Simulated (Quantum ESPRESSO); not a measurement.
# CSO (Cm) in Quantum ESPRESSO: further runs

One crystal, CSO, is run at these levels: r2SCAN; tasks: single point, equation of state, band structure.

All numbers are computed with Quantum ESPRESSO 7.5; they aren't measurements. Logs are shortened: lines on timing, memory, paths and dates and some standing lists are left out, and cuts for length are marked.

### Step 1. The structure

It takes space group Cm (No. 8, monoclinic). The conventional cell has a = 5.201 Å, b = 7.256 Å, c = 4.245 Å, α = 90.00°, β = 102.67°, γ = 90.00°. S (site symmetry m) has 1 C at 1.56 Å as nearest neighbours. O (site symmetry m) has 1 C at 1.18 Å as nearest neighbours. C (site symmetry m) has 1 O at 1.18 Å as nearest neighbours.

The cell comes from a database or a generator and needn't be the stable form of this composition.

### Step 2. Single point, r2SCAN, 24.49 Å³/atom

pw.in

```
&CONTROL
  calculation = 'scf'
  prefix = 'pwscf'
  outdir = './tmp'
  pseudo_dir = './pseudo'
  tstress = .true.
  disk_io = 'nowf'
/
&SYSTEM
  ibrav = 0
  nat = 3
  ntyp = 3
  ecutwfc = 88
  nbnd = 14
  input_dft = 'r2scan'
  occupations = 'smearing'
  smearing = 'fd'
  degauss = 0.00367493
  nosym = .true.
  nr1 = 60
  nr2 = 60
  nr3 = 60
/
&ELECTRONS
  conv_thr = 1d-08
  electron_maxstep = 120
  mixing_beta = 0.5
/
ATOMIC_SPECIES
S     32.0600 S_ONCV_PBE-1.2.upf
O     15.9990 O_ONCV_PBE-1.2.upf
C     12.0110 C_ONCV_PBE-1.2.upf
CELL_PARAMETERS angstrom
   2.5476252663   -3.5538022400    0.0000000000
   2.5476252663    3.5538022400    0.0000000000
  -0.9119848714    0.0000000000    4.0570763583
ATOMIC_POSITIONS crystal
S      0.3116820000    0.3116820000    0.9985050000
O      0.7837420000    0.7837420000    0.4364290000
C      0.5803870000    0.5803870000    0.2483450000
K_POINTS automatic
4 4 4 0 0 0
```

Potentials or basis: SG15 PBE 1.2.

Command:

```console
> OMP_NUM_THREADS=1 mpirun -n 2 pw.x -nk 2 -in pw.in > pw.out
```

pw.out:

```text
This program is part of the open-source Quantum ESPRESSO suite
     for quantum simulation of materials; please cite
         "P. Giannozzi et al., J. Phys.:Condens. Matter 21 395502 (2009);
         "P. Giannozzi et al., J. Phys.:Condens. Matter 29 465901 (2017);
         "P. Giannozzi et al., J. Chem. Phys. 152 154105 (2020);
     in publications or presentations arising from this work. More details at

     IMPORTANT: XC functional enforced from input :
     Exchange-correlation= R2SCAN
                           (   0   0   0   0   0 497 498)
     Any further DFT definition will be discarded
     Please, verify this is what you really want

     K-points division:     npool     =       2
     Subspace diagonalization in iterative solution of the eigenvalue problem:
     a serial algorithm will be used

     G-vector sticks info
     --------------------
     sticks:   dense  smooth     PW     G-vecs:    dense   smooth      PW
     Sum        1813    1813    539                55309    55309    8987

     Using Slab Decomposition

     bravais-lattice index     =            0
     lattice parameter (alat)  =       8.2631  a.u.
     unit-cell volume          =     495.7567 (a.u.)^3
     number of atoms/cell      =            3
     number of atomic types    =            3
     number of electrons       =        16.00
     number of Kohn-Sham states=           14
     kinetic-energy cutoff     =      88.0000  Ry
     charge density cutoff     =     352.0000  Ry
     scf convergence threshold =      1.0E-08
     mixing beta               =       0.5000
     number of iterations used =            8  plain     mixing
     Exchange-correlation= R2SCAN
                           (   0   0   0   0   0 497 498)

     celldm(1)=   8.263076  celldm(2)=   0.000000  celldm(3)=   0.000000
     celldm(4)=   0.000000  celldm(5)=   0.000000  celldm(6)=   0.000000

     crystal axes: (cart. coord. in units of alat)
               a(1) = (   0.582630  -0.812738   0.000000 )
               a(2) = (   0.582630   0.812738   0.000000 )
               a(3) = (  -0.208567   0.000000   0.927834 )

     reciprocal axes: (cart. coord. in units 2 pi/alat)
               b(1) = (  0.858178 -0.615205  0.192909 )
               b(2) = (  0.858178  0.615205  0.192909 )
               b(3) = ( -0.000000  0.000000  1.077779 )

     PseudoPot. # 1 for S  read from file:
     S_ONCV_PBE-1.2.upf
     Pseudo is Norm-conserving, Zval =  6.0
     Generated using ONCVPSP code by D. R. Hamann
     Using radial grid of  602 points,  4 beta functions with:
                l(1) =   0
                l(2) =   0
                l(3) =   1
                l(4) =   1

     PseudoPot. # 2 for O  read from file:
     O_ONCV_PBE-1.2.upf
     Pseudo is Norm-conserving, Zval =  6.0
     Generated using ONCVPSP code by D. R. Hamann
     Using radial grid of  602 points,  4 beta functions with:
                l(1) =   0
                l(2) =   0
                l(3) =   1
                l(4) =   1

     PseudoPot. # 3 for C  read from file:
     C_ONCV_PBE-1.2.upf
     Pseudo is Norm-conserving, Zval =  4.0
     Generated using ONCVPSP code by D. R. Hamann
     Using radial grid of  602 points,  4 beta functions with:
                l(1) =   0
                l(2) =   0
                l(3) =   1
                l(4) =   1

     atomic species   valence    mass     pseudopotential
     S                 6.00    32.06000     S ( 1.00)
     O                 6.00    15.99900     O ( 1.00)
     C                 4.00    12.01100     C ( 1.00)

     No symmetry found

   Cartesian axes

     site n.     atom                  positions (alat units)
         1        S      tau(   1) = (   0.1549356   0.0000000   0.9264470  )
         2        O      tau(   2) = (   0.8222384  -0.0000000   0.4049337  )
         3        C      tau(   3) = (   0.6245050   0.0000000   0.2304230  )

     number of k points=    36  Fermi-Dirac smearing, width (Ry)=  0.0037
                       cart. coord. in units 2pi/alat
        k(    1) = (   0.0000000   0.0000000   0.0000000), wk =   0.0312500
        k(    2) = (   0.0000000   0.0000000   0.2694447), wk =   0.0625000
        k(    3) = (   0.0000000   0.0000000  -0.5388895), wk =   0.0312500
        k(    4) = (   0.2145445   0.1538012   0.0482272), wk =   0.0625000
        k(    5) = (   0.2145445   0.1538012   0.3176719), wk =   0.0625000
        k(    6) = (   0.2145445   0.1538012  -0.4906623), wk =   0.0625000
[... 28 lines left out ...]
        k(   35) = (  -0.8581779   0.0000000   0.0765360), wk =   0.0625000
        k(   36) = (  -0.8581779   0.0000000  -0.7317981), wk =   0.0312500

     Dense  grid:    55309 G-vectors     FFT dimensions: (  60,  60,  60)

     WARNING: libxc functional with ID  497 depends
      on external parameters: check the user_guide of
      QE if you need to modify them or to check their
      default values.

     WARNING: libxc functional with ID  498 depends
      on external parameters: check the user_guide of
      QE if you need to modify them or to check their
      default values.

     Initial potential from superposition of free atoms

     starting charge      15.9817, renormalised to      16.0000
     Starting wfcs are random

     Self-consistent Calculation

     iteration #  1     ecut=    88.00 Ry     beta= 0.50
     Davidson diagonalization with overlap
     ethr =  1.00E-02,  avg # of iterations = 10.2

     total energy              =     -63.67446149 Ry
     estimated scf accuracy    <      13.09940707 Ry

     iteration #  2     ecut=    88.00 Ry     beta= 0.50
     Davidson diagonalization with overlap
     ethr =  1.00E-02,  avg # of iterations =  1.0

     total energy              =     -63.71049948 Ry
     estimated scf accuracy    <       1.99188528 Ry

     iteration #  3     ecut=    88.00 Ry     beta= 0.50
     Davidson diagonalization with overlap
     ethr =  1.00E-02,  avg # of iterations =  1.0

     total energy              =     -63.72600611 Ry
     estimated scf accuracy    <       1.32180056 Ry

     iteration #  4     ecut=    88.00 Ry     beta= 0.50
     Davidson diagonalization with overlap
     ethr =  8.26E-03,  avg # of iterations =  1.0

     total energy              =     -63.75575388 Ry
     estimated scf accuracy    <       0.00347741 Ry

     iteration #  5     ecut=    88.00 Ry     beta= 0.50
     Davidson diagonalization with overlap
     ethr =  2.17E-05,  avg # of iterations =  4.0
[... 22 lines left out ...]
     total energy              =     -63.75660959 Ry
     estimated scf accuracy    <       0.00000352 Ry

     iteration #  9     ecut=    88.00 Ry     beta= 0.50
     Davidson diagonalization with overlap
     ethr =  2.20E-08,  avg # of iterations =  1.9

     total energy              =     -63.75660992 Ry
     estimated scf accuracy    <       0.00000057 Ry

     iteration # 10     ecut=    88.00 Ry     beta= 0.50
     Davidson diagonalization with overlap
     ethr =  3.54E-09,  avg # of iterations =  1.9

     total energy              =     -63.75660997 Ry
     estimated scf accuracy    <       0.00000020 Ry

     iteration # 11     ecut=    88.00 Ry     beta= 0.50
     Davidson diagonalization with overlap
     ethr =  1.24E-09,  avg # of iterations =  1.2

     End of self-consistent calculation

          k = 0.0000 0.0000 0.0000 (  6923 PWs)   bands (ev):

   -24.7154 -16.2522  -8.8337  -6.4037  -6.3231  -6.0762  -2.0905  -1.9684
     3.7262   3.7444   4.4120   7.5230  10.3137  11.0212

          k = 0.0000 0.0000 0.2694 (  6908 PWs)   bands (ev):

   -24.7098 -16.2463  -8.6317  -6.6000  -6.3921  -6.2606  -2.2818  -1.9416
     3.8808   4.0613   5.4266   7.5278  10.0397  10.1504

          k = 0.0000 0.0000-0.5389 (  6908 PWs)   bands (ev):

   -24.7042 -16.2404  -8.3496  -6.9880  -6.4004  -6.3804  -2.4556  -1.9138
     4.0229   4.5231   6.9511   7.5448   8.2866   9.4258

          k = 0.2145 0.1538 0.0482 (  6913 PWs)   bands (ev):

   -24.7114 -16.2579  -8.6069  -6.5642  -6.3989  -6.2844  -2.1779  -1.9797
     3.8104   3.9876   5.4115   7.5835   9.5597  10.2121

          k = 0.2145 0.1538 0.3177 (  6918 PWs)   bands (ev):

   -24.7059 -16.2516  -8.3203  -6.7992  -6.5814  -6.4295  -2.1857  -2.0564
     4.1263   4.3589   6.2201   7.5871   8.5515   9.9949

          k = 0.2145 0.1538-0.4907 (  6930 PWs)   bands (ev):

   -24.7019 -16.2157  -8.5972  -6.8087  -6.4763  -6.3622  -2.2137  -1.9905
     3.9205   4.2948   6.5715   7.5561   8.6383   9.4905

          k = 0.2145 0.1538-0.2212 (  6918 PWs)   bands (ev):

   -24.7074 -16.2221  -8.8189  -6.6169  -6.4440  -6.0977  -2.1069  -2.0151
     3.7530   3.8402   5.7871   7.2965   9.4677  10.7957

          k =-0.4291-0.3076-0.0965 (  6920 PWs)   bands (ev):

   -24.7074 -16.2636  -8.2902  -6.9263  -6.4886  -6.3576  -2.3484  -1.8902
     3.9242   4.3131   6.8862   7.7475   8.3213   9.0941

          k =-0.4291-0.3076 0.1730 (  6919 PWs)   bands (ev):

   -24.7035 -16.2274  -8.5701  -6.7592  -6.4898  -6.3972  -2.2139  -1.9208
     3.9304   4.1230   6.6180   7.4505   8.7629   9.6952

          k =-0.4291-0.3076-0.6353 (  6906 PWs)   bands (ev):

   -24.6995 -16.1906  -8.7833  -6.8720  -6.4948  -6.2019  -2.0787  -1.9601
     3.7657   4.0951   6.1129   7.4188   9.8393  10.0971

          k = 0.2145-0.1538 0.0482 (  6913 PWs)   bands (ev):

   -24.7114 -16.2579  -8.6069  -6.5642  -6.3989  -6.2844  -2.1779  -1.9797
     3.8104   3.9876   5.4115   7.5835   9.5597  10.2122

          k = 0.2145-0.1538 0.3177 (  6918 PWs)   bands (ev):

   -24.7059 -16.2516  -8.3203  -6.7992  -6.5814  -6.4295  -2.1857  -2.0564
     4.1263   4.3589   6.2201   7.5871   8.5515   9.9950

          k = 0.2145-0.1538-0.4907 (  6930 PWs)   bands (ev):

   -24.7019 -16.2157  -8.5972  -6.8087  -6.4763  -6.3622  -2.2137  -1.9905
     3.9205   4.2948   6.5715   7.5561   8.6383   9.4905

          k = 0.2145-0.1538-0.2212 (  6918 PWs)   bands (ev):

   -24.7074 -16.2221  -8.8189  -6.6169  -6.4440  -6.0977  -2.1069  -2.0151
     3.7530   3.8402   5.7871   7.2965   9.4677  10.7958

          k = 0.4291 0.0000 0.0965 (  6898 PWs)   bands (ev):

   -24.7074 -16.2634  -8.2904  -6.8545  -6.5753  -6.3600  -2.2535  -1.9605
     3.9413   4.3834   6.3325   7.7580   9.0533   9.2414

          k = 0.4291 0.0000 0.3659 (  6899 PWs)   bands (ev):

   -24.7032 -16.2284  -8.5531  -6.6671  -6.5859  -6.4653  -2.0870  -1.9414
     4.0127   4.0513   6.3714   8.0145   8.3401   9.2921

          k = 0.4291 0.0000-0.4424 (  6921 PWs)   bands (ev):

   -24.6996 -16.1906  -8.7840  -6.8267  -6.5374  -6.2038  -2.0800  -1.9822
     3.8615   4.0251   6.2214   8.1673   8.2099  10.2822

          k = 0.4291 0.0000-0.1730 (  6898 PWs)   bands (ev):

   -24.7038 -16.2263  -8.5862  -6.6863  -6.5262  -6.3776  -2.2507  -1.9878
     3.9644   4.1882   6.5506   7.3901   9.1543   9.9382

          k =-0.2145-0.4614-0.0482 (  6927 PWs)   bands (ev):

   -24.7065 -16.2329  -8.5940  -6.7313  -6.4862  -6.2925  -2.2336  -1.9933
     3.8141   4.1620   6.5665   7.7060   8.9033   9.4275

          k =-0.2145-0.4614 0.2212 (  6902 PWs)   bands (ev):

   -24.7025 -16.1966  -8.8058  -6.7176  -6.5663  -6.1355  -2.1221  -2.0690
     3.8758   3.9011   6.2386   7.8041   8.8464  10.4367

          k =-0.2145-0.4614-0.5871 (  6900 PWs)   bands (ev):

   -24.6977 -16.1880  -8.6091  -6.7889  -6.5976  -6.4029  -2.2524  -2.2197
     4.1309   4.3731   6.5031   7.6774   9.3173  10.1162

          k =-0.2145-0.4614-0.3177 (  6901 PWs)   bands (ev):

   -24.7016 -16.2244  -8.3403  -6.7892  -6.6081  -6.5488  -2.3551  -2.1477
     4.2908   4.4664   7.2141   7.6228   8.6734   9.3542

          k = 0.0000-0.3076 0.0000 (  6916 PWs)   bands (ev):

   -24.7104 -16.2273  -8.8296  -6.6214  -6.3447  -6.0825  -2.1075  -2.0678
     3.7267   3.7868   5.6313   7.3898   9.3415  10.8787

          k = 0.0000-0.3076 0.2694 (  6917 PWs)   bands (ev):

   -24.7052 -16.2202  -8.6344  -6.6168  -6.5346  -6.3015  -2.2936  -2.1117
     3.9731   4.2272   6.3357   7.3596   9.3363   9.5663

          k = 0.0000-0.3076-0.5389 (  6922 PWs)   bands (ev):

   -24.7000 -16.2131  -8.3712  -6.9107  -6.5346  -6.4682  -2.4559  -2.1618
     4.2553   4.6404   7.1195   7.4917   8.4468   9.7136

          k = 0.0000-0.3076-0.2694 (  6917 PWs)   bands (ev):

   -24.7052 -16.2202  -8.6344  -6.6168  -6.5346  -6.3015  -2.2936  -2.1117
     3.9731   4.2272   6.3357   7.3596   9.3364   9.5663

          k =-0.4291 0.3076-0.0965 (  6920 PWs)   bands (ev):

   -24.7074 -16.2636  -8.2902  -6.9263  -6.4886  -6.3576  -2.3484  -1.8902
     3.9242   4.3131   6.8862   7.7475   8.3213   9.0941

          k =-0.4291 0.3076 0.1730 (  6919 PWs)   bands (ev):

   -24.7035 -16.2274  -8.5701  -6.7592  -6.4898  -6.3972  -2.2139  -1.9208
     3.9304   4.1230   6.6180   7.4505   8.7629   9.6953

          k =-0.4291 0.3076-0.6353 (  6906 PWs)   bands (ev):

   -24.6995 -16.1906  -8.7833  -6.8720  -6.4948  -6.2019  -2.0787  -1.9601
     3.7657   4.0951   6.1129   7.4188   9.8394  10.0971

          k =-0.2145 0.4614-0.0482 (  6927 PWs)   bands (ev):

   -24.7065 -16.2329  -8.5940  -6.7313  -6.4862  -6.2925  -2.2336  -1.9933
     3.8141   4.1620   6.5665   7.7060   8.9033   9.4275

          k =-0.2145 0.4614 0.2212 (  6902 PWs)   bands (ev):

   -24.7025 -16.1966  -8.8058  -6.7176  -6.5663  -6.1355  -2.1221  -2.0690
     3.8758   3.9011   6.2386   7.8041   8.8464  10.4366

          k =-0.2145 0.4614-0.5871 (  6900 PWs)   bands (ev):

   -24.6977 -16.1880  -8.6091  -6.7889  -6.5976  -6.4029  -2.2524  -2.2197
     4.1309   4.3731   6.5032   7.6774   9.3174  10.1162

          k =-0.2145 0.4614-0.3177 (  6901 PWs)   bands (ev):

   -24.7016 -16.2244  -8.3403  -6.7892  -6.6081  -6.5488  -2.3551  -2.1477
     4.2908   4.4664   7.2141   7.6228   8.6733   9.3542

          k =-0.8582 0.0000-0.1929 (  6918 PWs)   bands (ev):

   -24.7055 -16.2017  -8.8181  -6.8321  -6.3677  -6.1124  -2.1313  -2.0917
     3.6883   4.0319   6.0696   8.0492   8.9821  10.9167

          k =-0.8582 0.0000 0.0765 (  6897 PWs)   bands (ev):

   -24.7006 -16.1936  -8.6331  -6.7580  -6.5459  -6.3503  -2.2970  -2.2689
     4.1801   4.2450   6.5231   8.3526   8.4284  10.9826

          k =-0.8582 0.0000-0.7318 (  6908 PWs)   bands (ev):

   -24.6958 -16.1854  -8.3918  -6.8231  -6.6798  -6.5360  -2.4816  -2.4088
     4.4809   4.6710   6.7946   7.8989   9.1072  10.7780

     the Fermi energy is     2.3370 ev

!    total energy              =     -63.75660998 Ry
     estimated scf accuracy    <          9.7E-10 Ry
     smearing contrib. (-TS)   =      -0.00000000 Ry
     internal energy E=F+TS    =     -63.75660998 Ry

     The total energy is F=E-TS. E is the sum of the following terms:
     one-electron contribution =     -43.43435032 Ry
     hartree contribution      =      26.38472648 Ry
     xc contribution           =     -14.82793942 Ry
     ewald contribution        =     -31.87904670 Ry

     convergence has been achieved in  11 iterations

     Computing stress (Cartesian axis) and pressure

          total   stress  (Ry/bohr**3)                   (kbar)     P=       23.48
   0.00029320  -0.00000000   0.00025149           43.13       -0.00       37.00
  -0.00000000  -0.00003230  -0.00000000           -0.00       -4.75       -0.00
   0.00025149  -0.00000000   0.00021797           37.00       -0.00       32.06

=------------------------------------------------------------------------------=
   JOB DONE.
=------------------------------------------------------------------------------=
```

Run time: 96 s. Hardware: 2 MPI ranks of Intel Xeon Platinum 8488C (Sapphire Rapids), shared host; peak memory 0.36 GiB.

What came out:

```
Free energy            : -867.4529 eV
Pressure               : 2.3 GPa
Band gap on the k mesh : 5.58 eV, indirect (least direct gap 5.69 eV)
```

Caveat: the potentials were made for another functional, which shifts forces and pressure.

### Step 3. Single point, r2SCAN, 25.01 Å³/atom

pw.in: that of step 2 with these lines changed.

```diff
@@ -33,5 +33,5 @@
 CELL_PARAMETERS angstrom
-   2.5476252663   -3.5538022400    0.0000000000
-   2.5476252663    3.5538022400    0.0000000000
-  -0.9119848714    0.0000000000    4.0570763583
+   2.5655668804   -3.5788298409    0.0000000000
+   2.5655668804    3.5788298409    0.0000000000
+  -0.9184075116    0.0000000000    4.0856482600
 ATOMIC_POSITIONS crystal
```

Potentials or basis: SG15 PBE 1.2.

Command:

```console
> OMP_NUM_THREADS=1 mpirun -n 2 pw.x -nk 2 -in pw.in > pw.out
```

Wall time 94 s (2 MPI ranks of Intel Xeon Platinum 8488C (Sapphire Rapids), shared host); peak memory 0.36 GiB.

It converged, with:

```
Free energy            : -867.4685 eV
Pressure               : 0.8 GPa
Band gap on the k mesh : 5.52 eV, indirect (least direct gap 5.63 eV)
```

Caveat: the potentials were made for another functional, which shifts forces and pressure.

### Step 4. Single point, r2SCAN, 25.53 Å³/atom

pw.in: that of step 3 with these lines changed.

```diff
@@ -33,5 +33,5 @@
 CELL_PARAMETERS angstrom
-   2.5655668804   -3.5788298409    0.0000000000
-   2.5655668804    3.5788298409    0.0000000000
-  -0.9184075116    0.0000000000    4.0856482600
+   2.5832610043   -3.6035122060    0.0000000000
+   2.5832610043    3.6035122060    0.0000000000
+  -0.9247415567    0.0000000000    4.1138260349
 ATOMIC_POSITIONS crystal
```

Command:

```console
> OMP_NUM_THREADS=1 mpirun -n 2 pw.x -nk 2 -in pw.in > pw.out
```

It took 97 s on 2 MPI ranks of Intel Xeon Platinum 8488C (Sapphire Rapids), shared host; peak memory 0.36 GiB.

Results (log left out):

```
Free energy            : -867.4702 eV
Pressure               : -0.5 GPa
Band gap on the k mesh : 5.46 eV, indirect (least direct gap 5.57 eV)
```

Caveat: the potentials were made for another functional, which shifts forces and pressure.

### Step 5. Single point, r2SCAN, 26.05 Å³/atom

pw.in: that of step 4 with these lines changed.

```diff
@@ -33,5 +33,5 @@
 CELL_PARAMETERS angstrom
-   2.5832610043   -3.6035122060    0.0000000000
-   2.5832610043    3.6035122060    0.0000000000
-  -0.9247415567    0.0000000000    4.1138260349
+   2.6007160000   -3.6278610000    0.0000000000
+   2.6007160000    3.6278610000    0.0000000000
+  -0.9309900000    0.0000000000    4.1416230000
 ATOMIC_POSITIONS crystal
```

Command:

```console
> OMP_NUM_THREADS=1 mpirun -n 2 pw.x -nk 2 -in pw.in > pw.out
```

Wall time 1.8 min (2 MPI ranks of Intel Xeon Platinum 8488C (Sapphire Rapids), shared host); peak memory 0.36 GiB.

Results (log left out):

```
Free energy            : -867.4593 eV
Pressure               : -1.7 GPa
Band gap on the k mesh : 5.41 eV, indirect (least direct gap 5.50 eV)
```

Caveat: the potentials were made for another functional, which shifts forces and pressure.

### Step 6. Single point, r2SCAN, 26.57 Å³/atom

pw.in: that of step 5 with these lines changed.

```diff
@@ -33,5 +33,5 @@
 CELL_PARAMETERS angstrom
-   2.6007160000   -3.6278610000    0.0000000000
-   2.6007160000    3.6278610000    0.0000000000
-  -0.9309900000    0.0000000000    4.1416230000
+   2.6179397867   -3.6518872697    0.0000000000
+   2.6179397867    3.6518872697    0.0000000000
+  -0.9371556764    0.0000000000    4.1690517662
 ATOMIC_POSITIONS crystal
```

Potentials or basis: SG15 PBE 1.2.

Command:

```console
> OMP_NUM_THREADS=1 mpirun -n 2 pw.x -nk 2 -in pw.in > pw.out
```

It took 1.7 min on 2 MPI ranks of Intel Xeon Platinum 8488C (Sapphire Rapids), shared host; peak memory 0.36 GiB.

Results (log left out):

* Free energy: -867.4370 eV
* Pressure: -2.9 GPa
* Band gap on the k mesh: 5.35 eV, indirect (least direct gap 5.44 eV)

Caveat: the potentials were made for another functional, which shifts forces and pressure.

(Continued in part 2 of 2.)
